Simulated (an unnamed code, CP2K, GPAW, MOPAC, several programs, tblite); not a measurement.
**Many methods on one cell: CaZrF₆ (Fm-3m)**

CaZrF₆ (Fm-3m) from a database of computed structures, relaxed with r2SCAN in the unnamed code, was computed with several methods. It is cubic, Fm-3m (No. 225); conventional cell a = 8.532 Å, 19.41 Å³ an atom. Ca has 6 F at 2.25 Å; Zr has 6 F at 2.01 Å; F has 1 Zr at 2.01 Å and 1 Ca at 2.25 Å. Calculated for a static, non-magnetic cell.

```
CELL_PARAMETERS angstrom
0.00000 4.26620 4.26620
4.26620 0.00000 4.26620
4.26620 4.26620 0.00000
ATOMIC_POSITIONS crystal
Ca 0.50000 0.50000 0.50000
Zr 0.00000 0.00000 0.00000
F 0.76389 0.23611 0.23611
F 0.23611 0.76389 0.76389
F 0.23611 0.76389 0.23611
F 0.76389 0.23611 0.76389
F 0.23611 0.23611 0.76389
F 0.76389 0.76389 0.23611
```

Gaps and times are for a single point on this cell; volume and bulk modulus come from each method's own relaxation or energy curve at fixed shape, which is too stiff where a cell has free coordinates or axes. Times are rough, from shared hosts (Arm Neoverse V2), and each method has its own mesh and cell size. A double dagger marks a value from a curve with shape and coordinates held. PM6 (MOPAC), PM7 (MOPAC), GFN1-xTB (tblite), GFN2-xTB (tblite) treat a cluster of cells at its zone centre, which samples few k points: where these miss a band edge, the gap comes out too large for that reason alone. Gaps from k meshes are read at a limited set of points (mesh, symmetry points, PBE's band edges), so each method's own least gap may be somewhat smaller. xTB and the PM methods were fitted mostly to molecules, and can miss a solid's gap by electronvolts. Minimal bases can be far off for gaps. GLLB-SC's gap includes the derivative discontinuity. d marks a direct gap, i an indirect one (no mark: not told apart), a dash a value that wasn't computed or didn't pass its checks.

| method | kind | gap (eV) | own volume (Å³/atom) | bulk modulus (GPa) | atoms computed | processor time |
| --- | --- | --- | --- | --- | --- | --- |
| PM7 (MOPAC) | semi-empirical | 11.64 | – | – | 32 | – |
| PM6 (MOPAC) | semi-empirical | 14.63 | – | – | 32 | – |
| GFN1-xTB (tblite) | tight binding | 3.63 | – | – | 32 | – |
| light PBE (260 eV and a coarse mesh) | light plane-wave | 6.98 i | – | – | 8 | 1.5 s |
| GFN2-xTB (tblite) | tight binding | 4.49 | – | – | 32 | – |
| PBE | semilocal | 7.02 d | 19.92 | 76‡ | 8 | 6.8 s |
| r2SCAN | semilocal | 7.70 d | 19.41 | 83‡ | 8 | 14 s |
| PBE/SZV (CP2K) | small basis | 6.14 d | 20.78‡ | 75‡ | 8 | – |
| PBE/DZVP (CP2K) | small basis | 6.85 d | 19.93‡ | 76‡ | 8 | – |
| GLLB-SC (GPAW) | model potential | 11.70 | – | – | 8 | – |

Against r2SCAN (7.70 eV) and with closed or daggered gaps left aside, the nearest gap at the points sampled is that of PBE (-0.68 eV) and the farthest that of PM6 (MOPAC) (+6.93 eV). r2SCAN is only a yardstick of convenience: semilocal gaps usually lie below measured ones, which GLLB-SC and hybrids aim to mend.

Volumes against r2SCAN's: PBE +2.6 %.
